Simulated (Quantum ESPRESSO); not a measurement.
# Ce under changes of volume

One of the cells (29.355 Å³/atom); the others are scaled copies at fixed shape and fractional positions:

```
Ce
1.0
    -1.94330    1.94330    1.94330
     1.94330   -1.94330    1.94330
     1.94330    1.94330   -1.94330
Ce
1
Direct
  0.00000 0.00000 0.00000
```

This isn't the form of Ce at room conditions, which is fcc.

* Program: Quantum ESPRESSO 7.5
* Functional: PBEsol
* Potentials or basis: SSSP 1.3 efficiency PBE
* Cutoff: 748 eV
* Density cutoff: 5987 eV
* k mesh: 10 × 10 × 10
* Occupations: fermi-dirac, width 0.05 eV
* Spin: collinear spin, ferromagnetic start
* Starting moments: [1.0] μB

| volume (Å³/atom) | energy over the lowest point (meV/atom) | pressure (GPa) | moment (μB per cell) |
| --- | --- | --- | --- |
| 27.593 | 0.00 | -4.0 | 0.00 |
| 28.181 | 16.44 | -4.5 | 0.01 |
| 28.768 | 34.76 | -4.5 | 0.46 |
| 29.355 | 52.78 | -4.3 | 0.79 |
| 29.942 | 69.23 | -4.2 | 1.03 |
| 30.529 | 84.83 | -4.2 | 1.20 |
| 31.116 | ? | ? | ? |

**Question.** What does the run at 31.116 Å³/atom give?

**Answer.** Energy over the lowest point 100.18 meV/atom; pressure -4.3 GPa; moment 1.32 μB per cell.

Worked out: A Birch-Murnaghan fit of order 3 (a polynomial in V^(-2/3)) to the other rows has no minimum within the range. It gives 97.49 meV/atom at 31.116 Å³/atom, against the run's 100.18, and -dE/dV = -3.1 GPa, against -4.3. A parabola through the other rows of the moment, of slope 0.449 μB per Å³/atom there, extrapolates to 1.51 μB, against the run's 1.32.

Energies are extrapolated to zero smearing.

Caveats: the potentials were made for another functional, which shifts forces and pressure; the magnetic or orbital state may not be the lowest.

Run times: 7 timed runs behind this (PBEsol single point) took 43 s to 2.3 min of wall time each (median 62 s), on 2 MPI ranks of Arm Neoverse V1. Launch command: `OMP_NUM_THREADS=1 mpirun -n 2 pw.x -nk 2 -in pw.in > pw.out`. The hosts were shared with other jobs, which can slow a run.
